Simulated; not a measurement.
NbRu:

```xyz
2
Lattice="3.1840 0.0000 0.0000 0.0000 3.1840 0.0000 0.0000 0.0000 3.1840" Properties=species:S:1:pos:R:3 pbc="T T T"
Ru    1.5920    1.5920    1.5920
Nb    0.0000    0.0000    0.0000
```

| Item | Value |
| --- | --- |
| Program | unnamed code |
| Task | relaxation of cell and atoms |
| Functional | revPBE |
| Dispersion | D4 |
| Potentials or basis | built-in PAW |
| Cutoff | 420 eV (not typed: the program's choice for these potentials) |
| k mesh | 8 × 8 × 8 |
| Occupations | fermi-dirac, width 0.05 eV |
| Spin | no spin polarisation |

At the start: volume 16.14 Å³/atom.

**Question.** How do energy, volume and symmetry change on relaxing?

**Answer.** It ends after 4 steps and the volume is 15.72 Å³/atom (-2.6 %); space group Pm-3m (No. 221, to 0.05 Å).

Step by step:
| step | energy change (eV) | largest force (eV/Å) | volume (Å³) |
| --- | --- | --- | --- |
| 1 | 0.0000 | 0.0000 | 32.28 |
| 2 | -0.0158 | 0.0000 | 31.52 |
| 3 | -0.0160 | 0.0000 | 31.45 |
| 4 | -0.0156 | 0.0000 | 31.45 |

Final structure:
```
Ru Nb
1.0
     3.15636    0.00000    0.00000
     0.00000    3.15636    0.00000
     0.00000    0.00000    3.15636
Ru Nb
1 1
Direct
  0.50000 0.50000 0.50000
  0.00000 0.00000 0.00000
```

Caveat: the plane-wave basis is chosen anew once the cell has moved, so the energies of steps on either side of that aren't comparable; pairwise dispersion overbinds metals, which lowers pressure and volume; the PAW data sets come from PBE, with cores solved anew for the run's functional, which leaves a small shift of forces and pressure.

The revPBE+D4 cell relaxation behind this (2 atoms in its input) took 4 s on 2 threads of Arm Neoverse V2, with a peak memory of 0.31 GiB. Launch command: `dft run input.yaml --threads 2 --pin off --max-ram 5632MiB --backend cpu --events-out ev --progress --plain --runs-dir out`. The host was shared, so the time is rough. The program was a development build.
